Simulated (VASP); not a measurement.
Something may be wrong with this VASP 6.6.1 calculation of Ag2O.

File run.py:

```python
from ase.calculators.vasp import Vasp
from ase.dft.bandgap import bandgap
from ase.io import read

atoms = read('POSCAR')
calc = Vasp(
    directory='calc',
    xc='pbe',
    pp='PBE',
    setups={'base': 'minimal', 'O': '_h'},
    prec='Accurate',
    encut=900,
    ediff=1e-07,
    ismear=-1,
    sigma=0.02,
    lreal=False,
    lasph=True,
    nelm=72,
    algo='Normal',
    isif=2,
    lwave=False,
    lcharg=False,
    lorbit=11,
    lsorbit=True,
    gga_compat=False,
    lmaxmix=4,
    ivdw=4,
    kpts=[1, 1, 1],
    gamma=True,
    nbands=72,
)
atoms.calc = calc

print('energy (eV):', atoms.get_potential_energy())
print('free energy (eV):', atoms.get_potential_energy(force_consistent=True))
print('forces (eV/A):')
print(atoms.get_forces())
print('stress (eV/A^3, Voigt):', atoms.get_stress())
print('Fermi level (eV):', calc.get_fermi_level())
gap, top, bottom = bandgap(calc)
print('band gap (eV):', gap, 'from (spin, k, band)', top, 'to', bottom)
```

File POSCAR:

```
Ag2O
1.0
    4.7180000000      0.0000000000      0.0000000000
    0.0000000000      4.7180000000      0.0000000000
    0.0000000000      0.0000000000      4.7180000000
Ag O
4 2
Direct
    0.7495220000      0.2477090000      0.7510440000
    0.7490490000      0.7486750000      0.2487030000
    0.2494130000      0.7467860000      0.7461580000
    0.2538090000      0.2513980000      0.2482370000
    0.4986830000      0.4968290000      0.4965710000
    0.0031290000      0.0011930000     -0.0007190000
```

Potentials or basis: VASP PAW PBE potentials, release 64 (Ag, O_h).

Command:

```sh
$ python run.py
```

Output:

```text
energy (eV): -18.60814699
free energy (eV): -18.62108469
forces (eV/A):
[[-0.09605611  0.09102941 -0.07811196]
 [ 0.13945969  0.12819028 -0.11540452]
 [-0.11458016  0.11395434  0.12131123]
 [-0.22542105 -0.25283795 -0.25420382]
 [ 0.24380439  0.05477391  0.23279702]
 [ 0.05279324 -0.13510999  0.09361204]]
stress (eV/A^3, Voigt): [-0.11711296 -0.11680395 -0.11657527 -0.00336174 -0.00305201 -0.00312558]
Fermi level (eV): 5.40050875
[... 2 lines left out ...]
```

OUTCAR:

```text
ENCUT = 900.000000
[... 508 lines left out ...]
--------------------------------------------------
tot          0.161   0.173   0.533   0.868
```

**Question.** Diagnose the run.

**Answer.** The calculation finished and met its thresholds. The input holds a flaw that was put in on purpose: one k point for a small cell (k = 1 × 1 × 1). The program doesn't stop on it, so the numbers can't be trusted though the run ends normally.

Run time: the VASP run behind this (6 atoms in its input) took 2.5 min of wall time on one MPI rank of AMD EPYC 9R45 (Zen 5). The host was shared, so the time is rough.
